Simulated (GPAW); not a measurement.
# W (Im-3m) in GPAW: further runs, part 2 of 2

GPAW 26.7.0.

### Step 4. Relaxation of cell and atoms, BLYP+D4

Input file run.py:

```python
from ase.calculators.mixing import SumCalculator
from ase.filters import FrechetCellFilter
from ase.io import read, write
from ase.optimize import BFGS
from dftd4.ase import DFTD4
from gpaw import GPAW, PW, setup_paths

setup_paths.insert(0, '.')

atoms = read('W.xyz')

calc = GPAW(mode=PW(600),
            xc='BLYP',
            kpts={'size': (12, 12, 12), 'gamma': True},
            occupations={'name': 'fermi-dirac', 'width': 0.05},
            nbands=16,
            convergence={'density': 1e-05, 'forces': 0.0001},
            eigensolver='davidson',
            maxiter=150,
            txt='gpaw.txt')
atoms.calc = SumCalculator([calc, DFTD4(method='blyp')])
opt = BFGS(FrechetCellFilter(atoms), trajectory='relax.traj', logfile='-')
done = opt.run(fmax=0.05, steps=60)
calc.write('gs.gpw')
write('result.traj', atoms)
print('Converged:', done)
print('Cell:', atoms.cell.cellpar().round(4))
print('Volume:', round(atoms.get_volume(), 4))
print(atoms.get_scaled_positions().round(5))
```

Input file W.xyz:

```xyz
1
Lattice="-1.5823450000 1.5823450000 1.5823450000 1.5823450000 -1.5823450000 1.5823450000 1.5823450000 1.5823450000 -1.5823450000" Properties=species:S:1:pos:R:3 pbc="T T T"
W      0.0000000000      0.0000000000      0.0000000000
```

On the command line:

```console
> gpaw-setup -f BLYP W
> OMP_NUM_THREADS=1 python run.py
```

Hardware: 1 thread of Arm Neoverse V2, shared host.

It converged, with:

| Quantity | Value |
| --- | --- |
| Free energy | -11.2518 eV |
| Relaxed volume | 15.90 Å³/atom |
| Relaxed cell | a = 2.743 Å, b = 2.743 Å, c = 2.743 Å, α = 109.47°, β = 109.47°, γ = 109.47° |
| Space group after relaxing (to 0.05 Å) | Im-3m (No. 229) |
| Energy gained by relaxing | 0.1 meV/atom |
| Ionic steps | 2 |
| Pressure after relaxing | -0.2 GPa |
| Band gap on the k mesh | none (metal or under the smearing width) |
| Dispersion energy per atom | -1.353 eV |

Final structure:
```cif
data_structure
_symmetry_space_group_name_H-M 'P 1'
_symmetry_Int_Tables_number 1
_cell_length_a 2.7434
_cell_length_b 2.7434
_cell_length_c 2.7434
_cell_angle_alpha 109.471
_cell_angle_beta 109.471
_cell_angle_gamma 109.471
_cell_volume 15.90
loop_
_atom_site_label
_atom_site_type_symbol
_atom_site_fract_x
_atom_site_fract_y
_atom_site_fract_z
_atom_site_occupancy
W1 W 0.00000 0.00000 0.00000 1
```

Levels at points of the mesh, in eV from the Fermi level:
```
           k point  band 5  band 6  band 7  band 8  band 9  band 10
(0.00, 0.00, 0.00)   -9.38   -1.27   -1.27   -1.27    2.24     2.24
(0.50, 0.50, 0.00)   -6.13   -3.54    0.94    2.10    3.05     6.05
(0.50, 0.50, 0.50)   -5.69   -5.69    5.07    5.07    5.07     8.41
```

Caveat: the real-space grid changes only in steps as the cell moves; pairwise dispersion overbinds metals, which lowers pressure and volume. The run has no spin-orbit coupling, so splittings on W are missing.

### Step 5. Single point, PBE

Input file run.py:

```python
from ase.dft.bandgap import bandgap
from ase.io import read, write
from ase.units import GPa
from gpaw import GPAW, PW

atoms = read('POSCAR')

calc = GPAW(mode=PW(600),
            xc='PBE',
            kpts={'size': (12, 12, 12), 'gamma': True},
            occupations={'name': 'methfessel-paxton', 'order': 0, 'width': 0.027000000000000003},
            nbands=16,
            convergence={'density': 1e-05, 'energy': 1e-05},
            maxiter=150,
            txt='gpaw.txt')
atoms.calc = calc
energy = atoms.get_potential_energy()
forces = atoms.get_forces()
stress = atoms.get_stress()
calc.write('gs.gpw')
write('result.traj', atoms)
print(f'Energy: {energy:.6f} eV')
print('Forces (eV/A):')
print(forces.round(4))
print('Stress (GPa):', (stress / GPa).round(3))
print('Fermi level:', round(calc.get_fermi_level(), 4), 'eV')
print(f'Gap: {bandgap(calc)[0]:.4f} eV, direct: {bandgap(calc, direct=True)[0]:.4f} eV')
```

Input file POSCAR:

```
W
1.0
   -1.5823450000      1.5823450000      1.5823450000
    1.5823450000     -1.5823450000      1.5823450000
    1.5823450000      1.5823450000     -1.5823450000
W
1
Direct
    0.0000000000      0.0000000000      0.0000000000
```

Potentials or basis: GPAW PAW data sets (gpaw-data 1.2.1), pw.

On the command line:

```console
> OMP_NUM_THREADS=1 python run.py
```

gpaw.txt:

```text
__  _  _
 | _ |_)|_||  |
 |__||  | ||/\| - 26.7.0

Input parameters:
  mode=PW(ecut=600.0),
  convergence={'density': 1e-05, 'energy': 1e-05},
  kpts=MonkhorstPack(size=(12, 12, 12), gamma=True),
  maxiter=150,
  nbands=16,
  occupations=Occupations(name='methfessel-paxton', order=0, width=0.027000000000000003),
  xc=XC(name='PBE')

Diagonalizing LCAO Hamiltonian
Converting LCAO to pw mode

       W

Atoms  # Å, Bohr magnetons
|   | symbol |        x |        y |        z |    initial magnetic moments |
|---|--------|----------|----------|----------|-----------------------------|
| 0 |      W | 0.000000 | 0.000000 | 0.000000 | ( 0.0000,  0.0000,  0.0000) |

Unit cell  # Å
| periodic |         x |         y |         z |  lengths |     angles |
|----------|-----------|-----------|-----------|----------|------------|
|      yes | -1.582345 |  1.582345 |  1.582345 | 2.740702 | 109.471221 |
|      yes |  1.582345 | -1.582345 |  1.582345 | 2.740702 | 109.471221 |
|      yes |  1.582345 |  1.582345 | -1.582345 | 2.740702 | 109.471221 |

Number of symmetries: 48
Symmetry operations  # r_c * U_cc + t_c -> r_c
|    | kind |            matrix            |
|----|------|------------------------------|
|  0 |  σ   |  1, 1, 1,  0, 0,-1,  0,-1, 0 |
|  1 |  C4  |  1, 1, 1,  0, 0,-1, -1, 0, 0 |
|  2 |  C2  |  1, 1, 1,  0,-1, 0,  0, 0,-1 |
|  3 |  S6  |  1, 1, 1,  0,-1, 0, -1, 0, 0 |
|  4 |  S6  |  1, 1, 1, -1, 0, 0,  0, 0,-1 |
|  5 |  C4  |  1, 1, 1, -1, 0, 0,  0,-1, 0 |
|  6 |  E   |  1, 0, 0,  0, 1, 0,  0, 0, 1 |
|  7 |  σ   |  1, 0, 0,  0, 1, 0, -1,-1,-1 |
|  8 |  σ   |  1, 0, 0,  0, 0, 1,  0, 1, 0 |
|  9 |  C3  |  1, 0, 0,  0, 0, 1, -1,-1,-1 |
| 10 |  C3  |  1, 0, 0, -1,-1,-1,  0, 1, 0 |
| 11 |  σ   |  1, 0, 0, -1,-1,-1,  0, 0, 1 |
| 12 |  σ   |  0, 1, 0,  1, 0, 0,  0, 0, 1 |
| 13 |  C2  |  0, 1, 0,  1, 0, 0, -1,-1,-1 |
| 14 |  C3  |  0, 1, 0,  0, 0, 1,  1, 0, 0 |
| 15 |  S4  |  0, 1, 0,  0, 0, 1, -1,-1,-1 |
| 16 |  S4  |  0, 1, 0, -1,-1,-1,  1, 0, 0 |
| 17 |  C3  |  0, 1, 0, -1,-1,-1,  0, 0, 1 |
| 18 |  C3  |  0, 0, 1,  1, 0, 0,  0, 1, 0 |
| 19 |  S4  |  0, 0, 1,  1, 0, 0, -1,-1,-1 |
| 20 |  σ   |  0, 0, 1,  0, 1, 0,  1, 0, 0 |
| 21 |  C3  |  0, 0, 1,  0, 1, 0, -1,-1,-1 |
| 22 |  C2  |  0, 0, 1, -1,-1,-1,  1, 0, 0 |
| 23 |  S4  |  0, 0, 1, -1,-1,-1,  0, 1, 0 |
| 24 |  C4  |  0, 0,-1,  1, 1, 1,  0,-1, 0 |
| 25 |  σ   |  0, 0,-1,  1, 1, 1, -1, 0, 0 |
| 26 |  S6  |  0, 0,-1,  0,-1, 0,  1, 1, 1 |
| 27 |  C2  |  0, 0,-1,  0,-1, 0, -1, 0, 0 |
| 28 |  C4  |  0, 0,-1, -1, 0, 0,  1, 1, 1 |
| 29 |  S6  |  0, 0,-1, -1, 0, 0,  0,-1, 0 |
| 30 |  S6  |  0,-1, 0,  1, 1, 1,  0, 0,-1 |
| 31 |  C4  |  0,-1, 0,  1, 1, 1, -1, 0, 0 |
| 32 |  C4  |  0,-1, 0,  0, 0,-1,  1, 1, 1 |
| 33 |  S6  |  0,-1, 0,  0, 0,-1, -1, 0, 0 |
| 34 |  σ   |  0,-1, 0, -1, 0, 0,  1, 1, 1 |
| 35 |  C2  |  0,-1, 0, -1, 0, 0,  0, 0,-1 |
| 36 |  C2  | -1, 0, 0,  1, 1, 1,  0, 0,-1 |
| 37 |  S6  | -1, 0, 0,  1, 1, 1,  0,-1, 0 |
| 38 |  S6  | -1, 0, 0,  0, 0,-1,  1, 1, 1 |
| 39 |  C2  | -1, 0, 0,  0, 0,-1,  0,-1, 0 |
| 40 |  C2  | -1, 0, 0,  0,-1, 0,  1, 1, 1 |
| 41 |  i   | -1, 0, 0,  0,-1, 0,  0, 0,-1 |
| 42 |  S4  | -1,-1,-1,  1, 0, 0,  0, 1, 0 |
| 43 |  C3  | -1,-1,-1,  1, 0, 0,  0, 0, 1 |
| 44 |  C3  | -1,-1,-1,  0, 1, 0,  1, 0, 0 |
| 45 |  σ   | -1,-1,-1,  0, 1, 0,  0, 0, 1 |
| 46 |  S4  | -1,-1,-1,  0, 0, 1,  1, 0, 0 |
| 47 |  C2  | -1,-1,-1,  0, 0, 1,  0, 1, 0 |

BZ-sampling:
  Number of BZ points: 1728
  Number of IBZ points: 72

  Monkhorst-Pack size: [12, 12, 12]
  Monkhorst-Pack shift: [0.041666666666666664, 0.041666666666666664, 0.041666666666666664]

K-points  # in reciprocal-cell coordinates
|     |                                coordinates |     weight |
|-----|--------------------------------------------|------------|
|   0 | ( -0.00000000,  -0.00000000,  -0.00000000) | 0.00057870 |
|   1 | (  0.08333333,  -0.00000000,  -0.00000000) | 0.00694444 |
|   2 | (  0.08333333,   0.08333333,  -0.08333333) | 0.00347222 |
|   3 | (  0.16666667,  -0.00000000,  -0.08333333) | 0.01388889 |
|   4 | (  0.16666667,  -0.00000000,  -0.00000000) | 0.00694444 |
|   5 | (  0.16666667,   0.08333333,  -0.08333333) | 0.01388889 |
|   6 | (  0.16666667,   0.16666667,  -0.16666667) | 0.00347222 |
|   7 | (  0.25000000,  -0.08333333,  -0.08333333) | 0.00462963 |
|   8 | (  0.25000000,  -0.00000000,  -0.08333333) | 0.02777778 |
|   9 | (  0.25000000,  -0.00000000,  -0.00000000) | 0.00694444 |
| ... |                                            |            |
|  71 | (  0.50000000,   0.50000000,   0.50000000) | 0.00057870 |

Plane wave coefficients: 543
Cutoff: 600.0 eV

Spin-components: 1 (collinear spins)
Bands:           16
Projectors:      6
Spin-degeneracy: 2
Datatype:        complex128

Parallelization:
  kpt:    1
  domain: 1
  band:   1

Density:
  Valence electrons: 14.0
  Components: 1
  Grid points: [16 16 16]
  Charge: 0.0  # |e|

Potential:
  Grid points: [16 16 16]

species:
  W:
    name:    Tungsten
    Z:       74.0
    valence: 14
    core:    60
    charge:  0.0  # [|e|]
    compensation charges:
      type: gauss
      rc: 0.40  # [Å]
      lmax: 2
    cutoffs:
      filter: 2.36  # [Å]
      core: 3.02  # [Å]
    projectors
    | kind |    occ | energy [eV] | rcut [Å] |
    |------|--------|-------------|----------|
    |   5s |  2.000 |     -78.830 |    1.344 |
    |   6s |  2.000 |      -5.697 |    1.344 |
    |   5p |  6.000 |     -43.233 |    1.355 |
    |   6p |  0.000 |      -1.367 |    1.355 |
    |   5d |  4.000 |      -4.494 |    1.228 |
    |    d |        |      22.717 |    1.228 |

    Using partial waves for W as LCAO basis

Reference energy: -438771.671655  # eV

eigensolver:
  PPCG
  Converge bands: occupied
  niter=2

density mixing:
  MSR1-Mixer
  Pratt-step length: 0.05
  Maximum mixing coefficient: 0.75
  Old densities: 10
  SVD Regularization: 0.005
  Good broyden scale: 1.0
  Trust region scale: 1.0
  Backstep threshold: 4.0
  History deletion threshold: 6.0
  Fourier metric: weight=20.0, sigma=0.015

occupation numbers:
  Methfessel-Paxton:
    width: 0.0270  # eV
    order: 0

poisson solver:
  ecut: 4800.0  # eV

xc functional:
  name: PBE with 2 nearest neighbor stencil

convergence criteria:
- Maximum integral of absolute [dens]ity change: 1e-05 electrons / valence electron
- Maximum [total energy] change in last 3 cyles: 1e-05 eV / valence electron
- Maximum integral of absolute [eigenst]ate change: 4e-08 eV^2 / valence electron
maximum number of iterations: 150

SCF iterations
|iter     | |      energy | eigst |  dens |
|---------|-|-------------|-------|-------|
|iter:   1| |  -11.804443 | -0.16 |       |
|iter:   2| |  -11.765961 | -3.31 | -1.22 |
|iter:   3| |  -11.573323 | -2.20 | -1.25 |
|iter:   4| |  -11.575824 | -3.68 | -1.94 |
|iter:   5| |  -11.576786 | -4.73 | -2.34 |
|iter:   6| |  -11.576783 | -6.54 | -3.67 |
|iter:   7| |  -11.576784c| -8.06c| -4.19 |
|iter:   8| |  -11.576784c| -7.68c| -4.76 |
|iter:   9| |  -11.576784c| -9.33c| -5.71c|

Converged in 9 steps
Energy contributions relative to reference atoms: (reference = -438771.671655)

Energy contributions:
  Kinetic:           8.031884
  Coulomb:          -9.631455
  Zero:             -0.005019
  External:          0.000000
  Xc:               -9.971982
  Entropy:          -0.000422
  Spinorbit:         0.000000
  ----------------------------
  Free energy:     -11.576995
  Extrapolated:    -11.576784

dipole moment: (-5.904674, -5.904674, -5.904674)  # |e|*Ang

Fermi level: 14.514
Eigenvalues  # (at kpt = [-0.000, -0.000, -0.000])
| band index |      eig [eV] | occ [0-2] |
|------------|---------------|-----------|
|          0 |       -59.357 |     2.000 |
|          1 |       -23.184 |     2.000 |
|          2 |       -23.184 |     2.000 |
|          3 |       -23.184 |     2.000 |
|          4 |         5.047 |     2.000 |
|          5 |        13.397 |     2.000 |
[... 8 lines left out ...]
|         14 |        41.423 |     0.000 |
|         15 |        44.586 |     0.000 |

No gap
No difference between direct/indirect transitions

Forces  # eV/Ang
|        x |        y |       z |
|----------|----------|---------|
| -0.00000 | -0.00000 | 0.00000 |  # W    0

Stress tensor  # eV/Ang^3
|         x |         y |         z |
|-----------|-----------|-----------|
| -0.036230 |  0.000000 | -0.000000 |
|  0.000000 | -0.036230 | -0.000000 |
| -0.000000 | -0.000000 | -0.036230 |

# Writing to gs.gpw (mode='')
```

What came out:

```yaml
Free_energy: -11.5770 eV
Pressure: 5.8 GPa
Band_gap_on_the_k_mesh: none (metal or under the smearing width)
```

The run has no spin-orbit coupling, so splittings on W are missing.

### Step 6. Single point, PBE

Input file run.py:

```python
from ase import Atoms
from ase.dft.bandgap import bandgap
from ase.io import write
from ase.units import Bohr, GPa
from gpaw import GPAW, PW
from gpaw.elf import elf_from_dft_calculation

atoms = Atoms(['W'],
              cell=[[-1.582345, 1.582345, 1.582345],
                    [1.582345, -1.582345, 1.582345],
                    [1.582345, 1.582345, -1.582345]],
              scaled_positions=[[0.0, 0.0, 0.0]],
              pbc=True)

calc = GPAW(mode=PW(600),
            xc='PBE',
            kpts={'size': (12, 12, 12), 'gamma': True},
            occupations={'name': 'methfessel-paxton', 'order': 0, 'width': 0.028000000000000004},
            nbands=16,
            convergence={'density': 1e-05, 'energy': 1e-05},
            maxiter=150,
            txt='gpaw.txt')
atoms.calc = calc
energy = atoms.get_potential_energy()
forces = atoms.get_forces()
stress = atoms.get_stress()
calc.write('gs.gpw')
write('result.traj', atoms)
print(f'Energy: {energy:.6f} eV')
print('Forces (eV/A):')
print(forces.round(4))
print('Stress (GPa):', (stress / GPa).round(3))
print('Fermi level:', round(calc.get_fermi_level(), 4), 'eV')
print(f'Gap: {bandgap(calc)[0]:.4f} eV, direct: {bandgap(calc, direct=True)[0]:.4f} eV')

# fields on the real-space grid
write('density.cube', atoms, data=calc.get_pseudo_density() * Bohr**3)
write('potential.cube', atoms, data=calc.get_electrostatic_potential())
write('elf.cube', atoms, data=elf_from_dft_calculation(calc).data)
```

Potentials or basis: GPAW PAW data sets (gpaw-data 1.2.1), pw.

On the command line:

```console
> OMP_NUM_THREADS=1 python run.py
```

It converged, with:

```yaml
Free_energy: -11.5770 eV
Pressure: 5.8 GPa
Band_gap_on_the_k_mesh: none (metal or under the smearing width)
```

Levels at points of the mesh, in eV from the Fermi level:
| k point | band 3 | band 4 | band 5 | band 6 | band 7 | band 8 | band 9 | band 10 | band 11 | band 12 |
| --- | --- | --- | --- | --- | --- | --- | --- | --- | --- | --- |
| (0.00, 0.00, 0.00) | -37.70 | -37.70 | -9.47 | -1.12 | -1.12 | -1.12 | 2.35 | 2.35 | 14.90 | 14.90 |
| (0.50, 0.50, 0.00) | -38.11 | -37.71 | -6.13 | -3.45 | 0.79 | 2.25 | 3.23 | 6.26 | 11.22 | 11.73 |
| (0.50, 0.50, 0.50) | -38.59 | -38.59 | -5.71 | -5.71 | 5.27 | 5.27 | 5.27 | 8.38 | 8.38 | 8.38 |

### Step 7. The runs side by side

| task | level | potentials or basis | cell | smearing | optimizer | fmax | max steps | convergence | eigensolver | gap on the mesh (eV) | pressure (GPa) | relaxed volume (Å³/atom) |
| --- | --- | --- | --- | --- | --- | --- | --- | --- | --- | --- | --- | --- |
| relaxation of cell and atoms | revPBE+D4 | the program's PAW data sets (release 1.2.1) made for this functional, pw | relaxed | fermi-dirac 0.05 eV | FIRE | 0.01 eV/Å | 100 | density=1e-05 forces=0.0001 | - | none | -0.1 | 15.79 |
| relaxation of cell and atoms | BLYP+D3(BJ) | PAW data sets generated in the run's folder for this functional, pw | relaxed | fermi-dirac 0.05 eV | FIRE | 0.02 eV/Å | 100 | density=1e-05 forces=0.0001 | davidson | none | -0.1 | 15.66 |
| relaxation of cell and atoms | BLYP+D4 | PAW data sets generated in the run's folder for this functional, pw | relaxed | fermi-dirac 0.05 eV | BFGS | 0.05 eV/Å | 60 | density=1e-05 forces=0.0001 | davidson | none | -0.2 | 15.90 |
| single point | PBE | GPAW PAW data sets (gpaw-data 1.2.1), pw | as given | gaussian 0.027 eV | - | - | - | - | - | none | 5.8 | - |
| single point | PBE | GPAW PAW data sets (gpaw-data 1.2.1), pw | as given | gaussian 0.028 eV | - | - | - | - | - | none | 5.8 | - |

Alike in all rows: no spin polarisation; k mesh 12 × 12 × 12; cutoff (eV) 600.

Caveats: the real-space grid changes only in steps as the cell moves (some runs); pairwise dispersion overbinds metals, which lowers pressure and volume (some runs).

Absolute energies hang on the potentials; compare differences alone.
